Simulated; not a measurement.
Ga2SeS: ideal shear of a crystal plane

Method: DFT PBEsol, scalar-relativistic, plane waves, PAW. Cutoff 420 eV, Γ-centred 8×8×2 k-points, Gaussian smearing of 0.05 eV. No spin polarisation. Energies are free energies at this smearing, counted from the undisturbed cell; pressure is positive in compression.

The undisturbed cell (relaxed at this level; it needn't be the usual structure):

```
Ga Se S
1.0
    -3.65784    0.00000    0.00000
    -1.82892   -3.16778    0.00000
     0.00000    0.00000   16.20976
Ga Se S
4 2 2
Direct
  0.33333 0.33333 0.81881
  0.66667 0.66667 0.18119
  0.66667 0.66667 0.33137
  0.33333 0.33333 0.66863
  0.66667 0.66667 0.89365
  0.33333 0.33333 0.10635
  0.33333 0.33333 0.39575
  0.66667 0.66667 0.60425
```

The cell holds layers and no dispersion correction was added, so their binding is poorly described.

The cut lies on the cell's a–b face, a (0 0 1) plane (indices in the standard cell, whose axes needn't be the Cartesian ones shown) of area 11.59 Å², between layers 3.45 Å apart. Vector c is tilted by f times 1·a + 1·b (length 6.336 Å) with the atoms' Cartesian places fixed: one unrelaxed fault a cell. The traction is dγ/du, the slope of γ against the slip u in Å.

| f | γ (mJ/m²) | traction (GPa) |
| --- | --- | --- |
| 0.0000 | 0 | 0.0 |
| 0.0833 | 10 | 0.4 |
| 0.1667 | 42 | 0.8 |
| 0.2500 | 81 | 0.6 |
| 0.3333 | 100 | 0.0 |
| 0.4167 | 82 | -0.6 |
| 0.5000 | 44 | -0.7 |
| 0.5833 | 15 | -0.4 |
| 0.6667 | 6 | 0.0 |
| 0.7500 | 10 | 0.1 |
| 0.8333 | 11 | 0.0 |
| 0.9167 | 5 | -0.2 |

Problem. Read off the first barrier and the stress needed to climb it, and compare with Frenkel's sinusoid.

Solution. The first sampled maximum lies at f = 0.333, a slip of 2.11 Å, with γ ≈ 100 mJ/m², which stands in for the unstable fault energy γ_us, and the steepest sampled slope before it is 0.8 GPa. A sinusoid γ = γ_us sin²(πu/λ) with its maximum there has λ = 4.22 Å and a largest slope πγ_us/λ = 0.7 GPa (1 mJ/m² per Å = 0.01 GPa). The stand-in is too high: a rotation axis of order three or more passes through this point, so the curvature is the same in every direction of the plane and the point is a peak of the γ-surface, which slip goes round.

Problem. Is there a metastable fault on this line?

Solution. The samples dip to a local minimum of 6 mJ/m² at f = 0.667. If it survives relaxation and slip across the line, it is a planar fault that lets a dislocation split into partials, more widely the lower its energy (an antiphase boundary, where the slip puts unlike atoms in each other's places). Between this point and the perfect stacking at f = 1 the samples rise only to 11 mJ/m², so slip in the opposite sense meets a far lower barrier than the first maximum.

The cut is rigid; relaxing the faces lowers these energies and usually the stresses.

Cost: 12 runs of about 4.7 core-minutes in all, on Arm Neoverse V1 (shared hosts).